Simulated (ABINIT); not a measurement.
# WN2 (I4_1/amd) in ABINIT: equation of state

Aim: energy against volume of WN2 in PBE, for its equilibrium volume and stiffness.

All numbers are computed with ABINIT 10.8.3 (patched build); they aren't measurements. Logs are shortened: lines on timing, memory, paths and dates and some standing lists are left out, and cuts for length are marked. The log counts tension as positive stress, the text compression.

## 1. The structure

Symmetry: I4_1/amd, No. 141, tetragonal system. The conventional cell has a = 3.793 Å, b = 3.793 Å, c = 10.630 Å, α = 90.00°, β = 90.00°, γ = 90.00°. W (site symmetry -4m2) has 6 N at 1.98 to 2.10 Å as nearest neighbours. N (site symmetry 2mm) has 3 W at 1.98 to 2.10 Å as nearest neighbours.

The cell comes from a database or a generator and needn't be the stable form of this composition.

## 2. Equation of state, PBE

run.abi reads:

```
# Datasets: one volume each
ndtset 7
scalecart1 3*0.9795861087
scalecart2 3*0.9864848297
scalecart3 3*0.9932883884
scalecart4 3*1.0000000000
scalecart5 3*1.0066227096
scalecart6 3*1.0131594038
scalecart7 3*1.0196128224

# Pseudopotentials
pp_dirpath "./"
pseudos "W.GGA_PBE-JTH.xml, N.GGA_PBE-JTH.xml"

# Structure
acell 3*1.0
rprim
    -3.5836104823     3.5836104823    10.0438867935
     3.5836104823    -3.5836104823    10.0438867935
     3.5836104823     3.5836104823   -10.0438867935
ntypat 2
znucl 74 7
natom 6
typat 1 1 2 2 2 2
xred
     0.7500000000     0.2500000000     0.5000000000
     0.0000000000     0.0000000000     0.0000000000
     0.1973760000     0.1973760000     0.0000000000
     0.5526240000     0.0526240000     0.5000000000
     0.9473760000     0.4473760000     0.5000000000
     0.8026240000     0.8026240000     0.0000000000

# Plane-wave basis
ecut 26.0
pawecutdg 48.0
pawxcdev 0

# k points
kptopt 1
ngkpt 10 10 10
nshiftk 1
shiftk 0.0 0.0 0.0

# Exchange and correlation
ixc 11

# Bands and occupations
nband 29
occopt 3
tsmear 0.00183747

# SCF cycle
nstep 100
tolvrs 1.0e-9

# Output
iomode 3
prtwf 0
prtden 0
prteig 0
prtebands 0
```

Potentials or basis: JTH PAW PBE v2.0.

Command:

```bash
mpirun --bind-to none -np 4 abinit run.abi > log 2>&1
```

run.abo:

```text
.Version 10.8.3 of ABINIT
 DATASET    1 : space group I4_1/a m d (#141); Bravais tI (body-center tetrag.)
================================================================================
 Values of the parameters that define the memory need for DATASET  1.
     intxc =       0    ionmov =       0      iscf =      17    lmnmax =      18
     lnmax =       6     mgfft =      54  mpssoang =       3    mqgrid =    3001
     natom =       6  nloc_mem =       2    nspden =       1   nspinor =       1
    nsppol =       1      nsym =      16    n1xccc =       1    ntypat =       2
    occopt =       3   xclevel =       2
       mpw =        3106          nfft =      157464          nkpt =         102
Pmy_natom=         2
 PAW method is used; the additional fine FFT grid is defined by:
   mgfftf=        72    nfftf =    373248
================================================================================
================================================================================
[... 77 lines left out ...]
================================================================================
 Values of the parameters that define the memory need for DATASET  7.
     intxc =       0    ionmov =       0      iscf =      17    lmnmax =      18
     lnmax =       6     mgfft =      54  mpssoang =       3    mqgrid =    3001
     natom =       6  nloc_mem =       2    nspden =       1   nspinor =       1
    nsppol =       1      nsym =      16    n1xccc =       1    ntypat =       2
    occopt =       3   xclevel =       2
       mpw =        3500          nfft =      157464          nkpt =         102
Pmy_natom=         2
 PAW method is used; the additional fine FFT grid is defined by:
   mgfftf=        72    nfftf =    373248
================================================================================
================================================================================

--------------------------------------------------------------------------------
------------- Echo of variables that govern the present computation ------------
--------------------------------------------------------------------------------
 -outvars: echo values of preprocessed input variables --------
            acell      1.0000000000E+00  1.0000000000E+00  1.0000000000E+00 Bohr
              amu      1.83850000E+02  1.40067400E+01
             ecut      2.60000000E+01 Hartree
                       outvar_i_n : Printing only first  50 k-points.
              ixc          11
           jdtset        1    2    3    4    5    6    7
                       outvar_i_n : Printing only first  50 k-points.
         kptrlatt       10    0    0      0   10    0      0    0   10
          kptrlen1     7.02091009E+01
          kptrlen2     7.07035475E+01
          kptrlen3     7.11911736E+01
          kptrlen4     7.16722096E+01
          kptrlen5     7.21468739E+01
          kptrlen6     7.26153732E+01
          kptrlen7     7.30779040E+01
            natom           6
            nband          29
           ndtset           7
            ngfft          54      54      54
[... 185 lines left out ...]
 Shapefunction is BESSEL type: shapef(r,l)=aa(1,l)*jl(q(1,l)*r)+aa(2,l)*jl(q(2,l)*r)
 Radius for shape functions =  2.10354610
 Compensation charge density is not taken into account in XC energy/potential

- pspini: atom type   2  psp file is ./N.GGA_PBE-JTH.xml
 Pseudopotential format is: paw10
 basis_size (lnmax)=  4 (lmn_size=  8), orbitals=   0   0   1   1
 Spheres core radius: rc_sph= 1.20497474
 Shapefunction is SIN type: shapef(r)=[sin(pi*r/rshp)/(pi*r/rshp)]**2
 Radius for shape functions =  1.00243812
 Compensation charge density is not taken into account in XC energy/potential

   5.11287534E+03                                ecore*ucvol(ha*bohr**3)
--------------------------------------------------------------------------------

================================================================================

--- !BeginCycle
iteration_state: {dtset: 1, }
solver: {iscf: 17, nstep: 100, nline: 4, wfoptalg: 10, }
tolerances: {tolvrs: 1.00E-09, }
...
[... 1518 lines left out ...]
-Cartesian components of stress tensor (GPa)         [Pressure= -1.4453E+01 GPa]
- sigma(1 1)=  1.38482020E+01  sigma(3 2)=  0.00000000E+00
- sigma(2 2)=  1.38482020E+01  sigma(3 1)=  0.00000000E+00
- sigma(3 3)=  1.56633145E+01  sigma(2 1)=  0.00000000E+00

== END DATASET(S) ==============================================================
================================================================================

 -outvars: echo values of variables after computation  --------
            acell      1.0000000000E+00  1.0000000000E+00  1.0000000000E+00 Bohr
           etotal1    -1.7820084021E+02
           etotal2    -1.7820576017E+02
           etotal3    -1.7820840324E+02
           etotal4    -1.7820903010E+02
           etotal5    -1.7820776530E+02
           etotal6    -1.7820489549E+02
           etotal7    -1.7820051492E+02
            fcart1    -1.4456028967E-19 -1.4456028967E-19 -8.0178145459E-31
                      -1.4456028967E-19 -1.4456028967E-19 -2.4053443638E-31
                       1.5823923039E-18 -1.5233117209E-19  4.0680488835E-03
                      -1.0041511452E-18 -1.3678940724E-19 -4.0680488835E-03
                      -1.5233117209E-19 -1.5233117209E-19  4.0680488835E-03
                      -1.3678940724E-19  7.3057233075E-19 -4.0680488835E-03
            fcart2    -1.4456028968E-19 -2.1684043451E-19 -1.4456028967E-19
                      -1.4456028965E-19 -2.1684043449E-19 -1.4456028966E-19
                       1.0468613452E-18  5.4090033137E-19  2.2820294683E-03
                      -4.6862018654E-19 -1.0721946238E-19 -2.2820294683E-03
[... 94 lines left out ...]
                       1.1534371724E-17  1.9089240734E+00  5.6309739402E-01
                       1.1534371724E-17  1.9089240734E+00  4.7870982774E+00
                      -3.2350254824E-17 -3.4929299752E-17  8.5883909011E+00
           xangst6     1.0846257820E-17  1.9213200315E+00  2.6924690875E+00
                       0.0000000000E+00  0.0000000000E+00  0.0000000000E+00
                       2.9858390150E-17 -2.8567022766E-17  2.1257151144E+00
                       1.2834720247E-16  1.9213200315E+00  5.6675397303E-01
                       1.2834720247E-16  1.9213200315E+00  4.8181842019E+00
                       5.0477760438E-18  2.0353340941E-19  8.6441612354E+00
           xangst7     0.0000000000E+00  1.9335580686E+00  2.7096190345E+00
                       0.0000000000E+00  0.0000000000E+00  0.0000000000E+00
                       1.5051948343E-17 -3.3943946696E-18  2.1392550662E+00
                       0.0000000000E+00  1.9335580686E+00  5.7036396828E-01
                       0.0000000000E+00  1.9335580686E+00  4.8488741007E+00
                       2.8789792801E-16 -2.4049281108E-16  8.6992210717E+00
             xred      7.5000000000E-01  2.5000000000E-01  5.0000000000E-01
                       0.0000000000E+00  0.0000000000E+00  0.0000000000E+00
                       1.9737600000E-01  1.9737600000E-01 -5.6345334084E-18
                       5.5262400000E-01  5.2624000000E-02  5.0000000000E-01
                       9.4737600000E-01  4.4737600000E-01  5.0000000000E-01
                       8.0262400000E-01  8.0262400000E-01 -2.2912672981E-17
 Calculation completed.
```

Run time: 32 min. Hardware: 4 MPI ranks of Arm Neoverse V1, shared host; peak memory 1.3 GiB.

What came out:

```yaml
Equilibrium_volume: 12.69 Å³/atom
Bulk_modulus_at_fixed_shape_and_positions: 266 GPa
Pressure_derivative_of_the_bulk_modulus: 4.3
```

Energy against volume, from the lowest point:
| volume (Å³/atom) | energy (meV/atom) |
| --- | --- |
| 11.978 | 37.14 |
| 12.233 | 14.83 |
| 12.488 | 2.84 |
| 12.743 | 0.00 |
| 12.997 | 5.74 |
| 13.252 | 18.75 |
| 13.507 | 38.62 |

Caveat: pressures at fixed basis lie under the slope of the energies; the cell was scaled at fixed shape and fractional positions, which overstates the stiffness of a crystal with free parameters, most of all of layers and chains. The run has no spin-orbit coupling, so splittings on W are missing.
